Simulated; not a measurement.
## NaHg₂: all-electron results

```xyz
3
Lattice="5.0290 0.0000 0.0000 -2.5145 4.3552 0.0000 0.0000 0.0000 3.2304" Properties=species:S:1:pos:R:3 pbc="T T T"
Na    0.0000    0.0000    0.0000
Hg    0.0000    2.9035    1.6152
Hg    2.5145    1.4517    1.6152
```

Atom numbers follow the list: Na1, Hg2, Hg3.

The conventional cell has a = 5.029 Å, b = 5.029 Å, c = 3.230 Å, α = 90.00°, β = 90.00°, γ = 120.00°. Na (atom 1) is surrounded by 2 Na at 3.23 Å and 12 Hg at 3.32 Å. Hg (atom 2) is surrounded by 5 Hg at 2.90 to 3.23 Å and 6 Na at 3.32 Å.

The cell is COD entry 2310236, as deposited and not checked against the literature; nothing was relaxed.

Spin–orbit coupling is left out, though it moves levels of the heavy atoms by tenths of an eV or more.

Methods: DFT, PBE, all-electron LAPW, scalar-relativistic; DFT, PBE, PAW with the program's default frozen-core files, scalar-relativistic.

For LAPW: a Γ-centred 8×8×10 k mesh, Fermi–Dirac smearing of 0.05 eV, basis error target 1 meV/atom, no spin polarisation. PAW takes a cutoff of 420 eV at this cell. The runs share mesh, smearing and spin set-up. Values come from LAPW unless marked.

| Quantity | Value |
| --- | --- |
| Density of states at the Fermi level (0.2 eV bin) | 1.20 states/eV per cell |
| Stress xx, yy, zz (compression positive) | 3.11, 3.11, 2.31 GPa |
| Löwdin charges (with 0.75 e of the cell spilling out of the atomic basis, so their sizes and signs hang on that basis) | Na1 0.05, Hg2 0.35 e |
| Pressure at this cell | 2.84 GPa |
| Volume per atom | 23.58 Å³ |

(1) Give the computed value. Bader charges (from the PAW run).

(2) Band gap: what does the calculation give?

## Answers

(1) Na1 +0.79, Hg2 -0.39 e.

(2) none: with an odd electron count and no spin polarisation the bands can't all be full, a metal in this set-up (spin order or a larger cell could open a gap).

Run times: of two timed runs behind this (inputs of 3 atoms), the shorter took 24 s of wall time and the longer 1.8 min, on one thread (processor not recorded). Launch command: `dft run input.yaml --threads 1 --pin off --max-ram 3072MiB --backend cpu --events-out ev --progress --plain --runs-dir out`. The program was a development build.
